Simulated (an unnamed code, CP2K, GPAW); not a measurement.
## One calculation of SrTe, 3 ways

```
CELL_PARAMETERS angstrom
4.08792 0.00000 0.00000
0.00000 4.08792 0.00000
0.00000 0.00000 4.08792
ATOMIC_POSITIONS crystal
Te 0.50000 0.50000 0.50000
Sr 0.00000 0.00000 0.00000
```

The cell comes from a database or a generator and needn't be the stable form of this composition.

Alike in all runs: task atomic charges; functional LDA; k mesh 7 × 7 × 7; occupations gaussian, width 0.05 eV; no spin polarisation; no spin-orbit coupling. LDA stands for any of its common fits. Pressure is positive in compression and, in plane waves, holds the error of the finite cutoff.

```
                                                         program and potentials  plane-wave cutoff (eV)         notes  pressure (GPa)
CP2K, GTH_POTENTIALS Te GTH-PADE-q6, Sr GTH-PADE-q10; TZVP-MOLOPT-PBE-GTH basis                       -  atomic basis           -2.88
     GPAW, the program's PAW data sets (release 1.2.1) made for this functional                     600             -           -3.18
                                unnamed, all-electron LAPW, scalar-relativistic                       -             -           -3.23
```

The pressure spans -3.23 (unnamed code, all-electron LAPW, scalar-relativistic) to -2.88 GPa (CP2K, GTH_POTENTIALS Te GTH-PADE-q6, Sr GTH-PADE-q10; TZVP-MOLOPT-PBE-GTH basis), with all-electron results at -3.23. Rows in atomic bases carry the error of their basis and grid, which can be large.

The functional is the same throughout but for its coding, so the spread measures potentials, basis and numerics; runs on potential files found faulty are left out.

Wall-clock times with 2 atoms in the input: unnamed code, 5.8 s on one thread of Intel Xeon at 2.7 GHz. The hosts were shared, so the times are rough. The unnamed code was a development build.
